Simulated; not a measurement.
(111) slab cut from the bulk of TiSi, Cmmm (No. 65); the slab's formula is TiSi:

```
CELL_PARAMETERS angstrom
5.56905 0.00000 0.00000
-2.36567 8.10928 0.00000
0.00000 0.00000 27.29951
ATOMIC_POSITIONS crystal
Ti 0.15584 0.12109 0.27473
Ti 0.65584 0.12109 0.27473
Si 0.06188 0.39990 0.29844
Si 0.56188 0.39990 0.29844
Ti 0.46792 0.67871 0.32216
Ti 0.96792 0.67871 0.32216
Si 0.87396 0.95751 0.34587
Si 0.37396 0.95751 0.34587
Ti 0.78000 0.23633 0.36958
Ti 0.28000 0.23633 0.36958
Si 0.68605 0.51514 0.39329
Si 0.18605 0.51514 0.39329
Ti 0.09209 0.79394 0.41701
Ti 0.59209 0.79394 0.41701
Si 0.49813 0.07275 0.44072
Si 0.99813 0.07275 0.44072
Ti 0.40417 0.35156 0.46443
Ti 0.90417 0.35156 0.46443
Si 0.31021 0.63037 0.48814
Si 0.81021 0.63037 0.48814
Ti 0.71625 0.90918 0.51186
Ti 0.21625 0.90918 0.51186
Si 0.12229 0.18799 0.53557
Si 0.62229 0.18799 0.53557
Ti 0.02833 0.46680 0.55928
Ti 0.52833 0.46680 0.55928
Si 0.93437 0.74561 0.58299
Si 0.43437 0.74561 0.58299
Ti 0.34041 0.02442 0.60671
Ti 0.84041 0.02442 0.60671
Si 0.74645 0.30323 0.63042
Si 0.24645 0.30323 0.63042
Ti 0.65249 0.58204 0.65413
Ti 0.15249 0.58204 0.65413
Si 0.55854 0.86085 0.67784
Si 0.05854 0.86085 0.67784
Ti 0.96458 0.13966 0.70156
Ti 0.46458 0.13966 0.70156
Si 0.37062 0.41847 0.72527
Si 0.87062 0.41847 0.72527
```

Theory: DFT PBE, scalar-relativistic, plane waves, PAW. Cutoff 420 eV; k points 7×5×1 on the computed 40-atom cell (Γ-centred); Gaussian smearing, width 0.10 eV; no spin polarisation. A dipole correction removes the field between periodic images along c.

Q: What forces act on the atoms?

A:
| atom | Fx (eV/Å) | Fy (eV/Å) | Fz (eV/Å) |
| --- | --- | --- | --- |
| Ti1 | -0.012 | 0.282 | 1.015 |
| Ti2 | -0.012 | 0.282 | 1.015 |
| Si3 | 0.444 | 0.001 | -0.499 |
| Si4 | 0.444 | 0.001 | -0.499 |
| Ti5 | -0.278 | -0.180 | 0.243 |
| Ti6 | -0.278 | -0.180 | 0.243 |
| Si7 | 0.102 | -0.028 | -0.473 |
| Si8 | 0.102 | -0.028 | -0.473 |
| Ti9 | -0.250 | -0.205 | -0.120 |
| Ti10 | -0.250 | -0.205 | -0.120 |
| Si11 | 0.006 | 0.126 | -0.153 |
| Si12 | 0.006 | 0.126 | -0.153 |
| Ti13 | 0.032 | -0.003 | 0.031 |
| Ti14 | 0.032 | -0.003 | 0.031 |
| Si15 | -0.075 | 0.001 | -0.049 |
| Si16 | -0.075 | 0.001 | -0.049 |
| Ti17 | 0.046 | 0.007 | 0.038 |
| Ti18 | 0.046 | 0.007 | 0.038 |
| Si19 | 0.017 | 0.018 | -0.044 |
| Si20 | 0.017 | 0.018 | -0.044 |
| Ti21 | -0.012 | 0.007 | -0.003 |
| Ti22 | -0.012 | 0.007 | -0.003 |
| Si23 | 0.010 | -0.042 | 0.015 |
| Si24 | 0.010 | -0.042 | 0.015 |
| Ti25 | -0.059 | -0.057 | 0.024 |
| Ti26 | -0.059 | -0.057 | 0.024 |
| Si27 | 0.044 | 0.030 | 0.012 |
| Si28 | 0.044 | 0.030 | 0.012 |
| Ti29 | 0.232 | 0.313 | -0.176 |
| Ti30 | 0.232 | 0.313 | -0.176 |
| Si31 | -0.017 | -0.115 | 0.304 |
| Si32 | -0.017 | -0.115 | 0.304 |
| Ti33 | 0.610 | 0.286 | 0.823 |
| Ti34 | 0.610 | 0.286 | 0.823 |
| Si35 | -0.363 | 0.163 | 0.293 |
| Si36 | -0.363 | 0.163 | 0.293 |
| Ti37 | 0.234 | -0.038 | -0.373 |
| Ti38 | 0.234 | -0.038 | -0.373 |
| Si39 | -0.712 | -0.564 | -0.906 |
| Si40 | -0.712 | -0.564 | -0.906 |

Cost: 1 run of about 5.2 core-minutes, on Intel Xeon 6975P-C (Granite Rapids) (shared hosts).